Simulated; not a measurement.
Which element took the place of Ge in NaAlGe?

```
Na Ge Al
1.0
     4.23186    0.00000    0.00000
     0.00000    4.23186    0.00000
     0.00000    0.00000    7.54803
Na Ge Al
2 2 2
Direct
  0.25000 0.25000 0.61800
  0.75000 0.75000 0.38200
  0.25000 0.25000 0.21700
  0.75000 0.75000 0.78300
  0.75000 0.25000 0.00000
  0.25000 0.75000 0.00000
```

Computed with plane-wave PAW DFT: PBE, 420 eV cutoff, 8×8×5 Γ-centred mesh, fermi-dirac occupations of width 0.037 eV. Spin: none. Single points at fixed atoms.

Every Ge was replaced by another element on the same fractional sites, and the cell was resized from 22.53 to 20.41 Å³ an atom (8×8×5 Γ-centred mesh, fermi-dirac occupations of width 0.100 eV).

The runs give:

```csv
quantity,NaAlGe,the new compound
pressure (GPa),-1.8,0.5
formation energy (eV/atom),-0.181,-0.086
```

Mean Bader charges in e: the swapped site -1.99 → -2.31; Na +0.78 → +0.78, Al +1.20 → +1.53.

Q: Which of these is the best guess for the element put in?
A. Si
B. Pb
C. Mg
D. S

A: A. The compound is NaAlSi. Its Si site carries -2.31 e; Si has 4 outer electrons, a Pauling electronegativity of 1.90 and a covalent radius of 1.11 Å, against 4, 2.01 and 1.20 Å for Ge. Pb has 4, 2.33 and 1.46 Å; Mg has 2, 1.31 and 1.41 Å; S has 6, 2.58 and 1.05 Å. Charge, size and the count of electrons narrow the choice, and this is the element that was used.

Origins: NaAlGe, a database entry at a slightly scaled volume; NaAlSi, a known structure type with other elements put in, at an estimated volume. An invented cell need not be a known compound.

Caveats: atoms and cells are not relaxed; pressure is positive in compression; a dash marks a value that doesn't apply or isn't given.

Time and hardware: of two timed runs behind this (inputs of 6 atoms), the shorter needed 65 s of wall time and the longer 75 s, on one thread (processor not recorded). Launch command of the longer: `dft run input.yaml --threads 1 --pin off --max-ram 2560MiB --backend cpu --events-out ev --progress --plain --runs-dir out`. The program was a development build.
